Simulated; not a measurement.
# A run on Bi2Te3 that went wrong

Intended: Bi2Te3, PBE, plane waves and PAW. The input:

```yaml
crystal:
  lattice:
    - [2.2085012539, 1.2750787934, 9.94667]
    - [-2.2085012539, 1.2750787934, 9.94667]
    - [0.0, -2.5501575869, 9.94667]
  atoms:
    - { symbol: Bi, position: [0.812, 0.812, 0.812] }
    - { symbol: Bi, position: [0.402, 0.402, 0.402] }
    - { symbol: Te, position: [0.611, 0.611, 0.611] }
    - { symbol: Te, position: [0.2, 0.2, 0.2] }
    - { symbol: Te, position: [0.0, 0.0, 0.0] }
basis:
  ecutwfc: 420
kpoints:
  mp_grid: { grid: [12, 12, 12] }
hamiltonian:
  xc: pbe
scf:
  occupations: { method: gaussian, width: 0.1 }
  max_iter: 2
output:
  forces: true
  stress: true
  eigenvalues: true
```

Command:

```bash
dft run input.yaml --threads 1 --pin off --max-ram 2560MiB --backend cpu --events-out ev --progress --plain --runs-dir out
```

The program printed (HF is the Harris–Foulkes energy, dr2 the density residual in eV):

```text
basis.fft_grid_basis auto: the FFT boxes are laid along the combinations [[1, 0, -1], [0, 1, -1], [0, 0, 1]] of the cell's own vectors, 4.417, 4.417 and 10.268 Å long. The dense box has 30×30×72 points. Along the cell's own vectors, as sized, it would have 72×72×72, 5.76 times as many. Of the 6 symmetry operations that the crystal satisfies within crystal.symmetry.tolerance (time reversal apart …
Pseudopotential: Bi, paw, valence charge 15, recommended cutoff 420 eV (normal)
Pseudopotential: Te, paw, valence charge 16, recommended cutoff 420 eV (normal)
Crystal: 5 atoms, lattice volume = 168.060 Å³
Basis set: ecut = 420 eV, 3279 PW (Γ), FFT grids on a1−a3, a2−a3, a3, exchange–correlation on 60×60×144 points (8 copies of the dense FFT grid, shifted against one another)
Bands: 47, of which v1, the nominal top of the filled ones, is band 39 counted from 1 (38 counted from 0)
Symmetry: 6 space group operations
Space group: R3m (ITA 160), of the structure as read, at distance tolerance 5.5e-5 Å
k-points: 189 of 1728 (time reversal used)
Initial density: superposition of atomic densities, corrected by the library's trained network
SCF iter   1: HF=-45732.670961 eV  Δρ=2.45e-3  dr2=6.83e-2
SCF iter   2: HF=-45732.666382 eV  Δρ=1.47e-3  dr2=3.19e-2
Error: did not converge after 2 iterations: dr2 = 3.19e-2 (threshold 1.00e-7), under the density mixer `msr1`, which `scf.mixing.algorithm: auto` chose by the deck's other keys (type `scf.mixing.algorithm: msr1` to keep it); raise `scf.max_iter`, which need not help a stalled SCF …
```

Task: What is the cause?
A. A charge on a gapped cell under fixed occupations
B. Starting moments without spin polarisation
C. Spin-orbit coupling without non-collinear spin
D. Too few SCF iterations allowed
E. A key that the program doesn't know

Result: D. The limit came before the density residual met its threshold. The cure is a higher or no limit.

Fix:

```diff
 scf:
-  max_iter: 2
```

Result of the mended run: a pressure of 1.66 GPa, no gap.

The mended run took 2.9 min on 1 thread of Intel(R) Xeon(R) Processor @ 2.70GHz (shared host), peak memory 1.1 GiB.

This form isn't the usual stable structure of the compound.